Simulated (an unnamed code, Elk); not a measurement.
Files that Elk wrote for ZrS, in atomic units. Theory: Elk 11.2.3 with local patches, DFT, PBE, all-electron APW+lo, Dirac cores, scalar-relativistic bands.

```xyz
2
Lattice="0.0000 2.6235 2.6235 2.6235 0.0000 2.6235 2.6235 2.6235 0.0000" Properties=species:S:1:pos:R:3 pbc="T T T"
Zr    0.0000    0.0000    0.0000
S     2.6235    2.6235    2.6235
```

Structure from Materials Project entry mp-1925 (possibly hypothetical), not relaxed further.

Settings: a Γ-centred 10×10×10 k mesh, Fermi–Dirac smearing of 0.0544 eV, R·Kmax = 8 on the mean sphere radius, lmax = 10, no spin polarisation; Elk's stock basis has no local orbital for empty d or f shells, so empty levels can lie too high; the unnamed code's LAPW agrees with Elk's plain run of this crystal in finding no gap (where the two part, Elk's levels and gaps are left out).

EVALCORE.OUT

```
Species :    1 (Zr), atom :    1
 n =  1, l =  0, k =  1 :   -654.1978194    
 n =  2, l =  0, k =  1 :   -90.12882911    
 n =  2, l =  1, k =  1 :   -82.45293998    
 n =  2, l =  1, k =  2 :   -79.29761027    
 n =  3, l =  0, k =  1 :   -14.28452868    
 n =  3, l =  1, k =  1 :   -11.42722920    
 n =  3, l =  1, k =  2 :   -10.92487469    
 n =  3, l =  2, k =  2 :   -5.888914165    
 n =  3, l =  2, k =  3 :   -5.797140589    
Species :    2 (S), atom :    1
 n =  1, l =  0, k =  1 :   -87.83150269    
 n =  2, l =  0, k =  1 :   -7.208493405    
 n =  2, l =  1, k =  1 :   -5.209968802    
 n =  2, l =  1, k =  2 :   -5.163610294
```

LINENGY.OUT

```
Species : 1 (Zr), atom : 1
 APW functions :
  l = 0, energy derivative = 0 :   0.1500000000    
  l = 1, energy derivative = 0 :   0.1500000000    
  l = 2, energy derivative = 0 :   0.1500000000    
  l = 3, energy derivative = 0 :   0.1500000000    
  l = 4, energy derivative = 0 :   0.1500000000    
  l = 5, energy derivative = 0 :   0.1500000000    
  l = 6, energy derivative = 0 :   0.1500000000    
  l = 7, energy derivative = 0 :   0.1500000000    
  l = 8, energy derivative = 0 :   0.1500000000    
  l = 9, energy derivative = 0 :   0.1500000000    
  l = 10, energy derivative = 0 :   0.1500000000    
 local-orbital functions :
  l.o. = 1, l = 0, energy derivative = 0 :   0.1500000000    
  l.o. = 1, l = 0, energy derivative = 1 :   0.1500000000    
  l.o. = 2, l = 1, energy derivative = 0 :   0.1500000000    
  l.o. = 2, l = 1, energy derivative = 1 :   0.1500000000    
  l.o. = 3, l = 2, energy derivative = 0 :   0.1500000000    
  l.o. = 3, l = 2, energy derivative = 1 :   0.1500000000    
  l.o. = 4, l = 0, energy derivative = 0 :   0.1500000000    
  l.o. = 4, l = 0, energy derivative = 0 :   -1.418427193    
  l.o. = 5, l = 1, energy derivative = 0 :   0.1500000000    
  l.o. = 5, l = 1, energy derivative = 0 :  -0.5985495161    
Species : 2 (S), atom : 1
 APW functions :
  l = 0, energy derivative = 0 :   0.1500000000    
  l = 1, energy derivative = 0 :   0.1500000000    
  l = 2, energy derivative = 0 :   0.1500000000    
  l = 3, energy derivative = 0 :   0.1500000000    
  l = 4, energy derivative = 0 :   0.1500000000    
  l = 5, energy derivative = 0 :   0.1500000000    
  l = 6, energy derivative = 0 :   0.1500000000    
  l = 7, energy derivative = 0 :   0.1500000000    
  l = 8, energy derivative = 0 :   0.1500000000    
  l = 9, energy derivative = 0 :   0.1500000000    
  l = 10, energy derivative = 0 :   0.1500000000    
 local-orbital functions :
  l.o. = 1, l = 0, energy derivative = 0 :   0.1500000000    
  l.o. = 1, l = 0, energy derivative = 1 :   0.1500000000    
  l.o. = 2, l = 1, energy derivative = 0 :   0.1500000000    
  l.o. = 2, l = 1, energy derivative = 1 :   0.1500000000    
  l.o. = 3, l = 0, energy derivative = 0 :   0.1500000000    
  l.o. = 3, l = 0, energy derivative = 0 :   0.1361327085
```

(1) The reference level, the Fermi level, lies at 0.41941 Ha. How far below it, in eV, is the 3p3/2 level of the first atom?

Answers

(1) 308.69 eV.

Wall-clock with 2 atoms in the input: unnamed code, 19 s, on one thread (processor not recorded). Time covers all that its run computed. The unnamed code was a development build.
